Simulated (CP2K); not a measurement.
The system is SiC (Moissanite 3C).

```
CELL_PARAMETERS angstrom
3.08157 0.00000 0.00000
1.54079 2.66872 0.00000
1.54079 0.88957 2.51609
ATOMIC_POSITIONS crystal
Si 0.00000 0.00000 0.00000
C 0.75000 0.75000 0.75000
```

Base run:

* Program: CP2K 2026.2
* Functional: PBE
* Dispersion: D3
* Potentials or basis: POTENTIAL_UZH Si GTH-PBE-q4, C GTH-PBE-q4; TZVP-MOLOPT-PBE-GTH basis
* Density cutoff: 6123 eV
* k mesh: 10 × 10 × 10
* Occupations: fermi-dirac, width 0.05 eV
* Spin: no spin polarisation

Its results: band gap on the k mesh 1.55 eV, indirect (least direct gap 4.73 eV); pressure 0.7 GPa.

Q: The run is repeated on the same cell with these changes: dispersion from D3 to rVV10. What comes out?

A: Band gap on the k mesh 1.52 eV, indirect (least direct gap 4.70 eV); pressure 2.2 GPa.

Caveats: the basis of atomic orbitals isn't converged, which shifts pressures, moduli and gaps.

A k mesh can miss the band edges.

Run times: of two timed runs behind this (inputs of 2 atoms), the shorter took 54 s of wall time and the longer 81 s, on one thread of Arm Neoverse V1. For example: PBE+D3 single point, 54 s. Launch command: `OMP_NUM_THREADS=1 cp2k.psmp -i sic_scf.inp -o sic_scf.out`. The hosts were shared with other jobs.
